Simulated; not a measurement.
Computed with DFT PBE, scalar-relativistic, plane waves, PAW. Settings: cutoff 420 eV, Γ-centred meshes spaced at most about 0.3 Å⁻¹, and about 0.25 Å⁻¹ or finer for metals (2π included), Gaussian smearing. No spin polarisation in the final relaxations.

All energies are static (0 K, no zero-point motion).

Compare these two cells of TePt, each relaxed at this level.

A.

```
Te Pt
1.0
     2.96694    0.00000    0.00000
     0.00000    2.96694    0.00000
     0.00000    0.00000    5.27190
Te Pt
1 1
Direct
  0.50000 0.50000 0.00000
  0.50000 0.50000 0.50000
```

B.

```
Te Pt
1.0
     2.00811    1.15938    6.84828
    -2.00811    1.15938    6.84828
     0.00000   -2.31876    6.84828
Te Pt
2 2
Direct
  0.59617 0.59617 0.59617
  0.40383 0.40383 0.40383
  0.86935 0.86935 0.86935
  0.13065 0.13065 0.13065
```

Problem. Which form is favoured at zero pressure, and by what margin per atom?

Solution. B is lower, by 0.58 eV/atom. A has space group P4/mmm (No. 123), 23.2 Å³/atom and no gap on its mesh; B has space group R-3m (No. 166), 23.9 Å³/atom and no gap. Counting Te atoms around Pt (those within 1.25 times the shortest such distance or 1.15 times the sum of covalent radii, 1.27 where that leaves under three), A has Pt 2 and B has Pt 3. A holds Te–Te nets (shortest 2.97 Å); in B the shortest Te–Te distance is 3.71 Å. In A, Te has 2 Pt at 2.64 Å and 4 Te at 2.97 Å; Pt has 2 Te at 2.64 Å and 4 Pt at 2.97 Å. In B, Te is surrounded by 3 Pt at 2.63 Å; Pt has 3 Te at 2.63 Å and 3 Pt at 2.75 Å. Origin: A was invented; B is a cell as deposited in COD, relaxed.

No dispersion correction is applied, so the spacing and binding between layers, chains or molecules are poorly described (R-3m), and this can change margins and order among such cells. These runs have no spin–orbit coupling, which can matter for Pt and Te. Cells relaxed within their symmetry can be saddle points.

The R-3m form is clearly favoured over the invented P4/mmm cell, by 0.58 eV/atom. The Pt–Te contacts are almost equally long in the two, so the difference probably lies in how many such bonds form and in what surrounds them. In B each Pt binds three Te rather than two, and also has Pt neighbours at 2.75 Å, close to the spacing in the elemental metal. The coordinates describe Te-capped double layers of Pt, with only long Te–Te contacts between the slabs. In A, the square nets hold both Pt–Pt and Te–Te at 2.97 Å, stretched for either element, and these weak contacts evidently don't make up for the lost Pt–Te bonding between Pt d and Te p states. Packing doesn't explain the order, since the less stable cell is the denser one. The comparison doesn't show whether B is stable against separation into Pt and a Te-richer telluride.

Time and hardware: of two of the runs behind this (PBE cell relaxation; inputs of 2 to 4 atoms), the shorter took 1.9 min of wall time and the longer 3.5 min, on one thread of Arm Neoverse V1. Launch command: `dft run input.yaml --threads 1 --pin off --max-ram 2560MiB --backend cpu --events-out ev --progress --plain --runs-dir out`. The hosts were shared with other jobs. The program was a development build.
